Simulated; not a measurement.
A (111) slab of Ti₆O (P-31m (No. 162)), 13 planes, outer planes O (top) and O (bottom), with 29 atoms (Ti24O5) in a surface cell of A = 47.787 Å², as cut from the bulk:

```
CELL_PARAMETERS angstrom
6.97976 0.00000 0.00000
1.35734 6.84651 0.00000
0.00000 0.00000 24.00689
ATOMIC_POSITIONS crystal
O 0.38760 0.38760 0.31241
Ti 0.21228 0.21228 0.35012
Ti 0.54597 0.87711 0.35073
Ti 0.87711 0.54597 0.35073
Ti 0.28569 0.61683 0.36788
Ti 0.61683 0.28569 0.36788
Ti 0.95052 0.95052 0.36850
O 0.77520 0.77520 0.40621
Ti 0.59989 0.59989 0.44391
Ti 0.93358 0.26472 0.44453
Ti 0.26472 0.93358 0.44453
Ti 0.67330 0.00443 0.46168
Ti 0.00443 0.67330 0.46168
Ti 0.33813 0.33813 0.46229
O 0.16281 0.16281 0.50000
Ti 0.98749 0.98749 0.53771
Ti 0.32118 0.65232 0.53832
Ti 0.65232 0.32118 0.53832
Ti 0.06090 0.39204 0.55547
Ti 0.39204 0.06090 0.55547
Ti 0.72573 0.72573 0.55609
O 0.55041 0.55041 0.59379
Ti 0.37509 0.37509 0.63150
Ti 0.70878 0.03992 0.63212
Ti 0.03992 0.70878 0.63212
Ti 0.44850 0.77964 0.64927
Ti 0.77964 0.44850 0.64927
Ti 0.11333 0.11333 0.64988
O 0.93801 0.93801 0.68759
```

Level of theory: DFT PBE, scalar-relativistic, plane waves, PAW. Settings: cutoff 420 eV, Γ-centred mesh 5×5×1 on the computed 29-atom cell, Gaussian smearing of 0.10 eV; no spin polarisation.

The relaxed slab holds 4 formula units of Ti₆O and 1 further O. Against those formula units in the bulk and the further O in its standard state it lies 6.681 eV higher. The formation energy of Ti₆O from the standard states is -5.658 eV a formula unit (uncorrected, no zero-point or thermal terms).

(1) Over what range can the chemical potential of O vary, and what is the surface energy at both ends?

(2) How does its energy depend on growth conditions?

Spin polarisation was left out, and a magnetic state may lie lower.

## Answers

(1) In contact with the bulk, μ(O) + 6μ(Ti) is fixed. With Δμ counted from the standard states, Δμ(O) ≤ 0 keeps elemental O from forming, and Δμ(Ti) ≤ 0 requires Δμ(O) ≥ ΔH = -5.658 eV. Other compounds of O and Ti can narrow this range. Then γ, the mean of both faces, = [6.681 eV − 1.00·Δμ(O)]/(2A). At the O-rich end (Δμ = 0): 6.681/(2 × 47.787) × 16.02 = 1.12 J/m². At the O-poor end: (6.681 + 5.658)/(2 × 47.787) × 16.02 = 2.07 J/m².

(2) It carries an excess of O, so its energy falls by 0.17 J/m² for each eV that μ(O) rises: O-rich conditions lower it; whether it appears depends on the other terminations.

Timing: 6 of the runs behind this (inputs of 2 to 29 atoms) took 2.5 s to 6.1 min of wall time each (median 46 s), on 1 to 4 threads of Intel Xeon 6975P-C (Granite Rapids), where recorded. Among them: PBE single point (2 runs, 7 to 29 atoms), 2.5 to 52 s each on 4 threads; PBE cell relaxation (7 atoms), 88 s on 2 threads; PBE relaxation (29 atoms), 6.1 min on 4 threads. Launch command of the longest: `dft run input.yaml --threads 4 --pin off --max-ram 10240MiB --backend cpu --events-out ev --progress --plain --runs-dir out`. This isn't a like-for-like benchmark. Some hosts were shared, and the program was a development build.
